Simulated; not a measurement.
# A plane-wave run on K2ReBr6

Input file of the program:

```yaml
crystal:
  lattice:
    - [0.0, 5.182461, 5.182461]
    - [5.182461, 0.0, 5.182461]
    - [5.182461, 5.182461, 0.0]
  atoms:
    - { symbol: Re, position: [0.0, 0.0, 0.0] }
    - { symbol: Br, position: [0.761, 0.239, 0.239] }
    - { symbol: Br, position: [0.239, 0.761, 0.239] }
    - { symbol: Br, position: [0.239, 0.761, 0.761] }
    - { symbol: Br, position: [0.761, 0.239, 0.761] }
    - { symbol: Br, position: [0.239, 0.239, 0.761] }
    - { symbol: Br, position: [0.761, 0.761, 0.239] }
    - { symbol: K, position: [0.25, 0.25, 0.25] }
    - { symbol: K, position: [0.75, 0.75, 0.75] }
  symmetry: { tolerance: 0.0003 }
kpoints:
  mp_grid: { grid: [6, 6, 6], shift: [0, 0, 0] }
  band_path:
    path:
      - [0.375, 0.375, 0.75]
      - [0.0, 0.0, 0.0]
      - [0.5, 0.5, 0.5]
      - [0.5, 0.25, 0.75]
      - [0.5, 0.0, 0.5]
    npoints: 13
magnetization:
  spin_polarized: false
scf:
  occupations: { method: fermi_dirac, width: 0.0196 }
  lower_state_search: "off"
  max_iter: 200
hamiltonian:
  pseudopotentials: { kind: paw }
  xc: pbe
basis:
  ecutwfc: 420
  fft_grid_basis: typed
output:
  forces: true
  stress: true
  eigenvalues: true
  bader: true
  populations: true
  elf: true
  write_potential: true
  volumetric_format: npy
  dos:
    e_range: [-12, 8]
    de: 0.05
    projected: { site_lists: { Br: [Br], K: [K], Re: [Re] } }
checkpoint:
  read: saved_state
```

The saved state is an earlier solution for the same cell, perhaps on another mesh. 

Excerpt of what it printed:

```
Free energy (F): -30650.7777 eV
Harris-Foulkes:  -30650.7777 eV  (|F-HF|=7.54e-9)
Internal energy: -30650.7582 eV  (E = F + TS)
E sigma→0 (E₀):  -30650.7679 eV
Entropy (-TS):   -0.0195 eV (-2.171 meV/atom)
Fermi energy:    4.6416 eV
--- Per-component energies (eV) ---
  E_band       = -652.2355
  E_kinetic    = 1847.4358
  E_local      = -4892.7247  (includes V_loc(G=0)·N_el)
  E_nonlocal   = 498.3677
  E_hartree    = 1708.6782
  E_xc         = -2258.6021
  E_vxc        = -1251.8472  (∫ρ·V_xc dr)
  E_paw        = -23703.2001  (= ΣΔE_a)
  E_vpaw       = -270.8326  (= ΣTr[D̂ρ^β])
  E_aug_tail   =  0.0000  (compensation charges beyond the density's cutoff)
  E_ewald      = -3850.7129
  E_smearing   = -0.0195  (= −TS)
--- Forces (eV/Å), atoms counted from 1 ---
  atom   1  Re     0.0000     0.0000     0.0000
  atom   2  Br     0.4681     0.0000     0.0000
  atom   3  Br     0.0000     0.4681     0.0000
  atom   4  Br    -0.4681     0.0000     0.0000
  atom   5  Br     0.0000    -0.4681     0.0000
  atom   6  Br     0.0000     0.0000     0.4681
  atom   7  Br     0.0000     0.0000    -0.4681
  atom   8  K      0.0000     0.0000     0.0000
  atom   9  K      0.0000     0.0000     0.0000
--- Stress (GPa, compression-positive) ---
        1.6254       0.0000       0.0000
        0.0000       1.6254       0.0000
        0.0000       0.0000       1.6254
  P = ⅓ Tr σ = 1.6254 GPa (16.254 kbar)
--- Löwdin populations: 9 sites ---
  site symbol       q [e]
     0     Re     14.4004
     1     Br      7.2698
     2     Br      7.2698
     3     Br      7.2698
     4     Br      7.2698
     5     Br      7.2698
     6     Br      7.2698
     7      K      8.3223
     8      K      8.3223
  spilling = 0.0045 (of n_electrons = 75.0000)
--- Bader charges: 9 sites ---
  site symbol  charge [e]  shift [e]
     0     Re      1.2733     0.0041
     1     Br     -0.5015     0.0007
     2     Br     -0.5015     0.0007
     3     Br     -0.5015     0.0007
     4     Br     -0.5015     0.0007
     5     Br     -0.5015     0.0007
     6     Br     -0.5015     0.0007
     7      K      0.8679     0.0000
     8      K      0.8679     0.0000
```

Origin: a database entry at a rescaled volume. Caveats: many states at the Fermi level without spin polarisation, so a magnetic state may lie lower.

Time and hardware: the run behind this (9 atoms in its input) took 74 s of wall time on one thread (processor not recorded). The program was a development build.
